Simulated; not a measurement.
**NaScSe2: what symmetry allows forces and stress to be**

```
Na Sc Se
1.0
     1.94289    1.12173    6.63692
    -1.94289    1.12173    6.63692
     0.00000   -2.24346    6.63692
Na Sc Se
1 1 2
Direct
  0.00000 0.00000 0.00000
  0.50000 0.50000 0.50000
  0.23548 0.23548 0.23548
  0.76452 0.76452 0.76452
```

These are results of DFT PBEsol, scalar-relativistic, plane waves, PAW, not measurements.

Settings: cutoff 420 eV, Γ-centred mesh 9×9×9 on the computed 4-atom cell, Gaussian smearing of 0.02 eV; no spin polarisation.

This distorted cell has space group R-3m, with 12 operations.

Question: Without a calculation: in which directions can each atom feel a force?

Answer: A force must be left unchanged by every operation that keeps its atom in place, so it lies in the space that those operations leave fixed. Atoms that the group maps onto each other feel forces of one size.
```tsv
atom	site symmetry	operations at the site	equivalent to atom	allowed force (Cartesian)
Na1	-3m	12	1	none
Sc2	-3m	12	2	none
Se3	3m	6	3	along (0.00, 0.00, 1.00)
Se4	3m	6	3	along (0.00, 0.00, 1.00)
```

That leaves 1 independent force component of 12. A relaxation in this cell that keeps the symmetry moves the atoms in these directions alone.

Question: And the stress tensor?

Answer: It must be invariant under the point group, which leaves 2 independent components: yz, xz, xy vanish; xx = yy.

Question: Do the computed values obey this?

Answer: Yes. Forces (eV/Å):
```
Na1  0.000  0.000  0.000
Sc2  0.000  0.000  0.000
Se3  0.000  0.000  1.039
Se4  0.000  0.000 -1.039
```

Stress (GPa, compression positive, xx yy zz yz xz xy): 3.29 3.29 5.48 0.00 0.00 0.00. The program imposes the same operations on density, forces and stress, so this confirms the analysis and is no independent test of the calculation.

Cost: the PBEsol single point behind this (4 atoms in its input) took 13 s of wall time on one thread (processor not recorded). Launch command: `dft run input.yaml --threads 1 --pin off --max-ram 1331MiB --backend cpu --events-out ev --progress --plain --runs-dir out`. The program was a development build.
